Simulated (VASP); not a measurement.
TePd in VASP: convergence with k mesh

Input of the first run (k mesh 2 × 2 × 1); the others differ in this setting and in those tied to it:

File INCAR:

```
SYSTEM = TePd
  PREC = Accurate
  ENCUT = 520
  EDIFF = 1E-6
  ISMEAR = 0
  SIGMA = 0.02
  LREAL = .FALSE.
  LASPH = .TRUE.
  NELM = 80
  ALGO = Normal
  ISIF = 2
  LWAVE = .FALSE.
  LCHARG = .FALSE.
  METAGGA = R2SCAN
  LMIXTAU = .TRUE.
```

File KPOINTS:

```
Automatic mesh
0
G
  2 2 1
  0 0 0
```

POSCAR

```
TePd
1.0
    4.1521000000      0.0000000000      0.0000000000
   -2.0760500000      3.5958240791      0.0000000000
    0.0000000000      0.0000000000      5.6719000000
Te Pd
2 2
Direct
    0.6666666667      0.3333333333      0.7500000000
    0.3333333333      0.6666666667      0.2500000000
    0.0000000000      0.0000000000      0.5000000000
    0.0000000000      0.0000000000      0.0000000000
```

Potentials or basis: VASP PAW PBE potentials, release 64 (Te, Pd).

Launch:

```console
$ cat potpaw_PBE.64/Te/POTCAR potpaw_PBE.64/Pd/POTCAR > POTCAR
$ mpirun -np 1 vasp_std > vasp.out
```

Hardware: 1 thread of Intel(R) Xeon(R) Platinum 8259CL CPU @ 2.50GHz (Skylake/Cascade Lake), on a shared host.

```csv
k mesh,"energy less the tightest run, at zero smearing (meV/atom)",pressure (GPa),gap on the mesh (eV),SCF cycles,CPU time (s),peak memory (GiB)
2 × 2 × 1,-207.48,2.35,0.117,18,36,0.21
3 × 3 × 2,90.82,2.09,0.000,19,55,0.21
4 × 4 × 3,3.93,3.36,0.000,22,71,0.22
5 × 5 × 4,0.82,2.36,0.000,22,110,0.22
7 × 7 × 4,1.60,3.11,0.000,24,160,0.23
8 × 8 × 6,-0.40,3.01,0.000,23,220,0.25
10 × 10 × 7,0.51,3.10,0.000,25,320,0.27
12 × 12 × 8,0.00,3.08,0.000,28,600,0.32
```

Against the tightest run, the energy stays within 1 meV/atom from 8 × 8 × 6 on; the pressure stays within 0.1 GPa from 7 × 7 × 4 on; the gap on the mesh stays within 0.01 eV from 3 × 3 × 2 on. Meshes of other sizes hit other points, so gaps and Fermi surfaces needn't settle smoothly. The tightest run that finished is the yardstick and may itself not be fully converged.

Caveat, for the tightest run too: the PAW data sets were made with another functional, which shifts forces and pressure a little. Spin-orbit coupling is left out, which matters for the levels of Te.
